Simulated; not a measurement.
YGeAu: projected DOS by orbital

```xyz
6
Lattice="4.4100 0.0000 0.0000 -2.2050 3.8192 0.0000 0.0000 0.0000 7.3086" Properties=species:S:1:pos:R:3 pbc="T T T"
Y     0.0000    0.0000    0.2492
Y     0.0000    0.0000    3.9035
Ge    0.0000    2.5461    6.0296
Ge    2.2050    1.2731    2.3753
Au    0.0000    2.5461    1.8272
Au    2.2050    1.2731    5.4815
```

Atom numbers follow the list: Y1, Y2, Ge3, Ge4, Au5, Au6.

The cell is COD entry 1510171, as deposited and not checked against the literature; nothing was relaxed.

Spin–orbit coupling is left out, though it moves levels of the heavy atoms by tenths of an eV or more.

The calculation used an electronic-structure code, DFT, PBE, all-electron LAPW, scalar-relativistic.

Settings: a Γ-centred 7×7×4 k mesh, Fermi–Dirac smearing of 0.05 eV, basis error target 1 meV/atom, no spin polarisation.

States per eV for one atom of each kind, in 0.4 eV bins named by their centres, from the Fermi level, projected on a minimal set of Löwdin-orthogonalised atomic shells; orbitals are real harmonics on the Cartesian axes, equal curves share a column, and empty bins are left out, as is all above 6.8 eV, near the top of the computed bands.

Y1 4d:

```
# E all dz2 dxz=dyz dx2-y2=dxy
-10.3 0.02 0.00 0.01 0.00
-9.9 0.14 0.00 0.05 0.02
-9.5 0.34 0.00 0.11 0.06
-6.7 0.11 0.02 0.02 0.02
-6.3 0.32 0.02 0.07 0.07
-5.9 0.27 0.10 0.05 0.04
-5.5 0.28 0.06 0.05 0.06
-5.1 0.20 0.02 0.04 0.05
-4.7 0.18 0.02 0.05 0.03
-4.3 0.19 0.02 0.05 0.04
-3.9 0.13 0.02 0.03 0.03
-3.5 0.10 0.02 0.02 0.02
-3.1 0.12 0.03 0.02 0.02
-2.7 0.31 0.07 0.08 0.04
-2.3 0.50 0.06 0.16 0.06
-1.9 0.49 0.05 0.12 0.10
-1.5 0.96 0.13 0.17 0.25
-1.1 0.40 0.08 0.06 0.10
-0.7 0.26 0.08 0.05 0.04
-0.3 0.10 0.04 0.02 0.01
0.1 0.62 0.38 0.06 0.06
0.5 1.91 0.60 0.31 0.34
0.9 0.79 0.14 0.18 0.15
1.3 0.77 0.11 0.16 0.16
1.7 1.55 0.36 0.27 0.32
2.1 1.73 0.32 0.22 0.49
2.5 2.23 0.40 0.30 0.61
2.9 1.34 0.45 0.17 0.27
3.3 1.66 0.42 0.25 0.37
3.7 1.39 0.23 0.38 0.20
4.1 0.99 0.15 0.26 0.16
4.5 0.92 0.14 0.23 0.15
4.9 0.87 0.11 0.27 0.11
5.3 0.45 0.10 0.11 0.06
5.7 0.32 0.03 0.09 0.05
6.1 0.32 0.03 0.09 0.05
6.5 0.29 0.03 0.07 0.06
```

Au5 5d:

```
# E all dz2 dxz=dyz dx2-y2=dxy
-10.7 0.01 0.00 0.00 0.00
-10.3 0.03 0.01 0.00 0.01
-9.9 0.17 0.06 0.01 0.05
-9.5 0.36 0.06 0.02 0.13
-6.7 0.54 0.06 0.06 0.18
-6.3 2.76 0.23 0.29 0.98
-5.9 5.01 1.04 0.84 1.14
-5.5 7.13 0.95 1.94 1.15
-5.1 4.19 1.33 1.18 0.25
-4.7 1.19 0.39 0.12 0.28
-4.3 0.71 0.22 0.07 0.17
-3.9 0.24 0.08 0.03 0.05
-3.5 0.15 0.04 0.02 0.04
-3.1 0.14 0.03 0.02 0.03
-2.7 0.23 0.05 0.04 0.05
-2.3 0.21 0.05 0.04 0.04
-1.9 0.21 0.04 0.03 0.05
-1.5 0.31 0.10 0.04 0.06
-1.1 0.13 0.04 0.02 0.03
-0.7 0.07 0.03 0.01 0.02
-0.3 0.02 0.01 0.00 0.01
0.1 0.07 0.01 0.01 0.02
0.5 0.18 0.05 0.03 0.04
0.9 0.07 0.01 0.01 0.02
1.3 0.05 0.00 0.01 0.02
1.7 0.10 0.02 0.02 0.03
2.1 0.08 0.01 0.02 0.02
2.5 0.10 0.01 0.02 0.02
2.9 0.08 0.01 0.02 0.02
3.3 0.08 0.00 0.02 0.02
3.7 0.06 0.00 0.01 0.01
4.1 0.04 0.00 0.01 0.01
4.5 0.03 0.00 0.01 0.01
4.9 0.04 0.00 0.01 0.01
5.3 0.02 0.00 0.00 0.00
5.7 0.02 0.00 0.00 0.00
6.1 0.02 0.00 0.00 0.00
6.5 0.02 0.00 0.00 0.00
```

Ge3 4p:

```
# E all pz px=py
-10.3 0.01 0.00 0.00
-9.9 0.03 0.01 0.01
-9.5 0.02 0.00 0.01
-6.7 0.32 0.03 0.15
-6.3 1.00 0.11 0.45
-5.9 0.63 0.28 0.18
-5.5 0.33 0.17 0.08
-5.1 0.12 0.06 0.03
-4.7 0.14 0.04 0.05
-4.3 0.20 0.05 0.07
-3.9 0.13 0.04 0.04
-3.5 0.17 0.04 0.06
-3.1 0.27 0.08 0.10
-2.7 0.69 0.21 0.24
-2.3 0.94 0.21 0.37
-1.9 0.99 0.33 0.33
-1.5 1.27 0.62 0.33
-1.1 0.42 0.20 0.11
-0.7 0.21 0.09 0.06
-0.3 0.06 0.02 0.02
0.1 0.12 0.09 0.02
0.5 0.31 0.18 0.07
0.9 0.12 0.04 0.04
1.3 0.13 0.03 0.05
1.7 0.33 0.14 0.10
2.1 0.27 0.11 0.08
2.5 0.33 0.12 0.10
2.9 0.26 0.11 0.08
3.3 0.28 0.14 0.07
3.7 0.35 0.12 0.12
4.1 0.41 0.14 0.14
4.5 0.46 0.22 0.12
4.9 0.45 0.15 0.15
5.3 0.26 0.10 0.08
5.7 0.25 0.09 0.08
6.1 0.32 0.08 0.12
6.5 0.31 0.07 0.12
```

Y1 5s:

```
# E all
-11.1 0.01
-10.7 0.08
-10.3 0.12
-9.9 0.13
-9.5 0.05
-6.7 0.08
-6.3 0.12
-5.9 0.07
-5.5 0.05
-5.1 0.03
-4.7 0.05
-4.3 0.04
-3.9 0.02
-3.5 0.03
-3.1 0.05
-2.7 0.09
-2.3 0.09
-1.9 0.03
-1.5 0.02
-1.1 0.01
0.1 0.03
0.5 0.10
0.9 0.05
1.3 0.02
1.7 0.10
2.1 0.11
2.5 0.15
2.9 0.21
3.3 0.15
3.7 0.08
4.1 0.09
4.5 0.10
4.9 0.18
5.3 0.28
5.7 0.25
6.1 0.27
6.5 0.24
```

Ge3 4s:

```
# E all
-11.1 0.01
-10.7 0.12
-10.3 0.30
-9.9 0.94
-9.5 1.50
-6.7 0.02
-6.3 0.03
-5.9 0.01
-5.5 0.01
-5.1 0.02
-4.7 0.14
-4.3 0.16
-3.9 0.07
-3.5 0.05
-3.1 0.05
-2.7 0.07
-2.3 0.05
-1.9 0.03
-1.5 0.03
-1.1 0.02
-0.7 0.01
-0.3 0.01
0.1 0.02
0.5 0.06
0.9 0.07
1.3 0.04
1.7 0.13
2.1 0.14
2.5 0.15
2.9 0.13
3.3 0.16
3.7 0.16
4.1 0.04
4.5 0.05
4.9 0.04
5.3 0.02
5.7 0.02
6.1 0.01
6.5 0.01
```

Au5 6s:

```
# E all
-10.7 0.06
-10.3 0.11
-9.9 0.21
-9.5 0.12
-6.7 0.14
-6.3 0.40
-5.9 0.05
-5.5 0.12
-5.1 0.24
-4.7 0.10
-4.3 0.12
-3.9 0.08
-3.5 0.05
-3.1 0.04
-2.7 0.06
-2.3 0.04
-1.9 0.03
-1.5 0.03
-1.1 0.01
-0.7 0.01
-0.3 0.01
0.1 0.03
0.5 0.10
0.9 0.08
1.3 0.05
1.7 0.13
2.1 0.14
2.5 0.15
2.9 0.12
3.3 0.11
3.7 0.08
4.1 0.11
4.5 0.13
4.9 0.22
5.3 0.14
5.7 0.17
6.1 0.19
6.5 0.20
```

Run time: the run behind this (6 atoms in its input) needed 3.8 min of wall time on 2 threads (processor not recorded). The program was a development build.
